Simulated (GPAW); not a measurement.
Write an ASE script for GPAW 26.7.0 that does the following.

| Item | Value |
| --- | --- |
| Task | relaxation of the atoms |
| Functional | PBE |
| Potentials or basis | GPAW PAW data sets (gpaw-data 1.2.1) |
| Cutoff | 800 eV |
| Basis | pw |
| k mesh | 10 × 10 × 10 |
| Occupations | fermi-dirac, width 0.05 eV |
| Spin | no spin polarisation |
| Maxiter | 150 |
| Optimizer | BFGS |
| Fmax | 0.02 eV/Å |
| Max steps | 60 |
| Convergence | density=1e-05 forces=0.0001 |

The structure of WC lies in POSCAR:

```
WC
1.0
    0.0000000000      2.1926840000      2.1926840000
    2.2365376800      0.0000000000      2.1926840000
    2.2365376800      2.1926840000      0.0000000000
W C
1 1
Direct
    0.0000000000      0.0000000000      0.0000000000
    0.5000000000      0.5000000000      0.5000000000
```

Measurements of this composition are mostly on another form, of space group No. 187.

The cell isn't the ideal one: strain = 0.02.

One way to write it, as run:

run.py

```python
from ase.io import read, write
from ase.optimize import BFGS
from gpaw import GPAW, PW

atoms = read('POSCAR')

calc = GPAW(mode=PW(800),
            xc='PBE',
            kpts={'size': (10, 10, 10), 'gamma': True},
            occupations={'name': 'fermi-dirac', 'width': 0.05},
            nbands=19,
            convergence={'density': 1e-05, 'forces': 0.0001},
            maxiter=150,
            txt='gpaw.txt')
atoms.calc = calc
opt = BFGS(atoms, trajectory='relax.traj', logfile='-')
done = opt.run(fmax=0.02, steps=60)
calc.write('gs.gpw')
write('result.traj', atoms)
print('Converged:', done)
print('Cell:', atoms.cell.cellpar().round(4))
print('Volume:', round(atoms.get_volume(), 4))
print(atoms.get_scaled_positions().round(5))
```

Potentials or basis: GPAW PAW data sets (gpaw-data 1.2.1), pw.

Launch:

```bash
$ OMP_NUM_THREADS=1 python run.py
```

It gave:

```json
{
 "Band gap on the k mesh": "none (metal or under the smearing width)"
}
```

Caveat: the density grid can change from cell to cell, which puts small steps into energies and stress; the relaxation stopped at its first step, so nothing moved; the real-space grid changes only in steps as the cell moves.

Wall time 27 s on 1 thread of Intel(R) Xeon(R) 6975P-C (Granite Rapids) (shared host), peak memory 0.2 GiB.
